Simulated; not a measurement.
BN (Fmm2) from a database structure at its r2SCAN+rVV10 geometry, in a plane-wave code. One PBEsol run serves as the base. The settings are then varied one at a time, some on purpose to values that make no sense. Doubtful ones may also carry a cap on iterations. All numbers are computed, and spin polarisation is off unless an edit sets a moment.

Base input:
```yaml
crystal:
  lattice:
    - [0.0, 3.2928569245, 2.1632761898]
    - [1.2509583898, 0.0, 2.1632761898]
    - [1.2509583898, 3.2928569245, 0.0]
  atoms:
    - { symbol: B, position: [0.0001138439, 0.0001138439, 0.9998861561] }
    - { symbol: "N", position: [0.6665861461, 0.6665861461, 0.3334138539] }
kpoints:
  mp_grid: { grid: [8, 8, 8] }
hamiltonian:
  xc: pbesol
scf:
  occupations: { method: fixed }
  n_extra_bands: 4
output:
  forces: true
  stress: true
  eigenvalues: true
```

Base results:
```
Basis set: ecut = 420 eV, 337 PW (Γ)
Symmetry: 4 space group operations
Space group: Fmm2 (ITA 42)
k-points: 95 of 512 (time reversal used)
SCF converged after 6 iterations
Free energy (F): -533.772221 eV
Fermi energy:    5.028647 eV
--- Forces (eV/Å), atoms counted from 1 ---
  atom   1  B       0.00000      0.00000      0.00393
  atom   2  N       0.00000      0.00000    -0.00393
--- Stress (GPa, compression-positive) ---
        1.776478       0.000000       0.000000
        0.000000       1.381415       0.000000
        0.000000       0.000000       1.841772
  P = ⅓ Tr σ = 1.6666 GPa (16.666 kbar)
```
The gap over this mesh is 3.369 eV.

Run as `dft run input.yaml --threads 4 --pin off --max-ram 4608MiB --backend cpu --events-out ev --progress --plain --runs-dir out`. It took 0.97 s on 4 threads of Arm Neoverse N1, on a shared host; peak host memory 0.27 GiB.

Q: The input is altered as follows. How does the run end?
```yaml
scf:
  convergence: { dr2_threshold: 1.0 }
  max_iter: 94
```

A: It converges in 6 iterations, as the base does. Even so loose a threshold leaves the results unchanged here, which can't be counted on.
```
Warning: scf.convergence.dr2_threshold = 1e0 eV is looser than this run's default, which is 1e-7 eV or tighter. The error in the forces grows as the threshold's square root, so leave the key out unless less accurate forces are enough
```

Q: The input is altered as follows. How does the run end?
```yaml
basis:
  ecutwfc: 750
```

A: 843 plane waves in place of 337. The free energy moves by -3.4 meV an atom, the mean stress by +0.01 GPa and the gap on the mesh by +0.001 eV (to 3.370). The base cutoff was converged to that degree.
Lines that differ from the base's log, and the results:
```
Basis set: ecut = 750 eV, 843 PW (Γ)
SCF converged after 6 iterations
Free energy (F): -533.779102 eV
Fermi energy:    5.027688 eV
--- Forces (eV/Å), atoms counted from 1 ---
  atom   1  B       0.00000      0.00000      0.00385
  atom   2  N       0.00000      0.00000    -0.00386
--- Stress (GPa, compression-positive) ---
        1.785218       0.000000       0.000000
        0.000000       1.407208       0.000000
        0.000000       0.000000       1.847534
  P = ⅓ Tr σ = 1.6800 GPa (16.800 kbar)
```

Q: These lines are set or replaced. What follows?
```yaml
scf:
  occupations: { method: cold, width: 0.2 }
```

A: Energy, stress and gap stay within 1 meV an atom, 0.1 GPa and 0.005 eV of the base. The width is small against the gap, so it doesn't matter.

Q: The input is altered as follows. How does the run end?
```yaml
scf:
  max_iter: 2
```

A: The calculation stopped without meeting its thresholds. It stopped after 2 iterations; the base needs 6. Nothing that it printed is a property of the solid.
```
SCF iter   1: HF=-533.775386 eV  Δρ=8.82e-3  dr2=1.25e-2
SCF iter   2: HF=-533.772426 eV  Δρ=3.11e-3  dr2=1.19e-3
```
```
Error: did not converge after 2 iterations: dr2 = 1.19e-3 (threshold 1.00e-7), under the density mixer `msr1`, which `scf.mixing.algorithm: auto` chose by the deck's other keys (type `scf.mixing.algorithm: msr1` to keep it) […]
```

Q: The input is altered as follows. How does the run end?
```yaml
basis:
  ecutwfc: 350
```

A: 263 plane waves in place of 337. The free energy moves by +32 meV an atom, the mean stress by +0.03 GPa and the gap on the mesh by -0.004 eV (to 3.365). The basis is too small: these are errors of the cutoff.
```
Warning: basis.ecutwfc = 350 eV is below the records' recommended 420 eV, and the density's cutoff is lower with it unless basis.ecutrho_ratio is high enough to keep the records' density cutoff: compare with a run at a higher cutoff
Basis set: ecut = 350 eV, 263 PW (Γ)
SCF converged after 6 iterations
Free energy (F): -533.707652 eV
Fermi energy:    5.037064 eV
--- Forces (eV/Å), atoms counted from 1 ---
  atom   1  B       0.00000      0.00000      0.00398
  atom   2  N       0.00000      0.00000    -0.00398
--- Stress (GPa, compression-positive) ---
        1.818731       0.000000       0.000000
        0.000000       1.424826       0.000000
        0.000000       0.000000       1.850435
  P = ⅓ Tr σ = 1.6980 GPa (16.980 kbar)
--- Band table (eV; the first three rows and the last of 95) ---
  k-point 0: bands = [-13.0314, 0.6770, 3.4894, 3.4944, 9.8592, 16.3791, 16.4875, 17.9906]
  k-point 1: bands = [-12.7131, 0.9420, 2.2976, 2.9422, 10.5728, 16.2849, 16.8749, 17.7076]
  k-point 2: bands = [-11.8067, -0.2895, 1.7637, 1.8611, 12.1022, 14.4119, 16.1146, 20.8968]
  k-point 94: bands = [-9.8201, -4.2826, 0.6704, 4.5579, 10.9396, 14.2476, 17.0721, 18.8749]
```

Q: These lines are set or replaced. What follows?
```yaml
scf:
  occupations: { method: cold, width: 0.05 }
```

A: Energy, stress and gap stay within 1 meV an atom, 0.1 GPa and 0.005 eV of the base. The width is small against the gap, so it doesn't matter.

Q: These lines are set or replaced. What follows?
```yaml
scf:
  occupations: { method: methfessel_paxton, width: 0.2 }
```

A: Energy, stress and gap stay within 1 meV an atom, 0.1 GPa and 0.005 eV of the base. The width is small against the gap, so it doesn't matter.
